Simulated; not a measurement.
Input and command of a calculation (plane waves; scalar-relativistic PAW potentials unless the input names others):

```yaml
crystal:
  lattice:
    - [4.0125456551, 0.0, 0.0]
    - [-2.0062728276, 3.4749664712, 0.0]
    - [0.0, 0.0, 32.1128381471]
  atoms:
    - { symbol: As, position: [0.4649557264, 0.5350442736, 0.5156266788] }
    - { symbol: Sn, position: [0.7873695784, 0.2126304216, 0.5633846608] }
    - { symbol: As, position: [0.127910444, 0.872089556, 0.6193056063] }
    - { symbol: Sn, position: [0.4602073194, 0.5397926806, 0.6673523598] }
    - { symbol: As, position: [0.7903466891, 0.2096533109, 0.7269514351] }
    - { symbol: Sn, position: [0.1249494515, 0.8750505485, 0.7737790522] }
basis:
  ecutwfc: 420
kpoints:
  mp_grid: { grid: [9, 9, 1] }
hamiltonian:
  xc: pbesol
scf:
  OCCUPATIONS: { method: gaussian, width: 0.1 }
  max_iter: 80
output:
  forces: true
  eigenvalues: true
  stress: true
efield:
  axis: 3
  dipole_correction: true
  ramp_width: 0.04
```

```bash
dft run input.yaml --threads 4 --pin off --max-ram 10240MiB --backend cpu --events-out ev --progress --plain --runs-dir out
```

Task: Will this input run?

Result: The program refuses it, because of a misspelt key (the key scf.occupations typed as OCCUPATIONS). With the key spelt rightly it is accepted.

Abridged log:
```
Error: YAML parse error: error: line 20 column 3: unknown field `OCCUPATIONS`, expected one of max_iter, algorithm, n_extra_bands, self_checks, convergence, lower_state_search, omitted_lower_state_checks, lower_solution_reach, mixing, occupations, eigensolver, initial_density, exx
  --> <input>:20:3
   |
18 |   xc: pbesol
19 | scf:
20 |   OCCUPATIONS: { method: gaussian, width: 0.1 }
   |   ^ unknown field `OCCUPATIONS`, expected one of max_iter, algorithm, n_extra_bands, self_checks, convergence, lower_state_search, omitted_lower_state_checks, lower_solution_reach, mixing, occupations, eigensolver, initial_density, exx
21 |   max_iter: 80
22 | output:
   |
```